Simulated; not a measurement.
**Energy ranking of Sb3Rh structures**

Method: DFT PBE, scalar-relativistic, plane waves, PAW. All cells share a 420 eV cutoff and Γ-centred k meshes spaced at most 0.3 Å⁻¹ (0.19 for metals, 2π included).

All energies are static (0 K, no zero-point motion). Only the structures computed here compete, so a lower one can exist. For metals, differences of a few meV/atom aren't resolved. Spin–orbit coupling is left out. No run is spin-polarised.

```tsv
#	started from	space group	atoms	V (Å³/atom)	ΔE (meV/atom)	gap on mesh (eV)
1	database cell	Im-3 (No. 204)	16	25.8	0	0.00
2	Ni3Sn (D0_19) type, changed	P6_3/mmc (No. 194)	8	25.8	330	0.00
3	Na3As type	P6_3/mmc (No. 194)	8	23.9	527	0.00
4	BiF3 (D0_3) type	Fm-3m (No. 225)	4	22.6	670	0.00
```

The lowest structure: Space group Im-3 (No. 204), cubic, a = 9.376 Å. Sb is coordinated by 2 Rh at 2.65 Å and 2 Sb at 2.90–3.00 Å; around Rh lie 6 Sb at 2.65 Å. Its energy against the elements is -0.39 eV/atom. The zero of energy is the lowest elemental structures computed at the same level; no fitted shifts are applied.

Space group Im-3 (No. 204). a = 9.376 Å, b = 9.376 Å, c = 9.376 Å, α = 90.00°, β = 90.00°, γ = 90.00°
| atom | site | symmetry | x | y | z |
| --- | --- | --- | --- | --- | --- |
| Sb | 24g | m.. | 0.0000 | 0.3399 | 0.1549 |
| Rh | 8c | .-3. | 0.2500 | 0.2500 | 0.2500 |

The second: Space group P6_3/mmc (No. 194), hexagonal, a = 8.388 Å, c = 3.385 Å. Around Sb lie 2 Rh at 2.69 Å; Rh is coordinated by 6 Sb at 2.69 Å.

Task: Which structure would take over first under pressure, if all were incompressible?

Result: Number 4, Fm-3m (No. 225), has the least ΔE/ΔV: 670 meV/atom over 25.76 − 22.65 Å³/atom, about 35 GPa. This crude estimate ignores compression.

Time and hardware: 8 of the runs behind this took 2.7 s to 2.3 min of wall time each (median 22 s), on 1 to 4 threads of Arm Neoverse V2 or Intel Xeon 6975P-C (Granite Rapids), where recorded. Launch command of the longest: `dft run input.yaml --threads 1 --pin off --max-ram 2560MiB --backend cpu --events-out ev --progress --plain --runs-dir out`. Some hosts were shared, so the times are rough. The program was a development build.
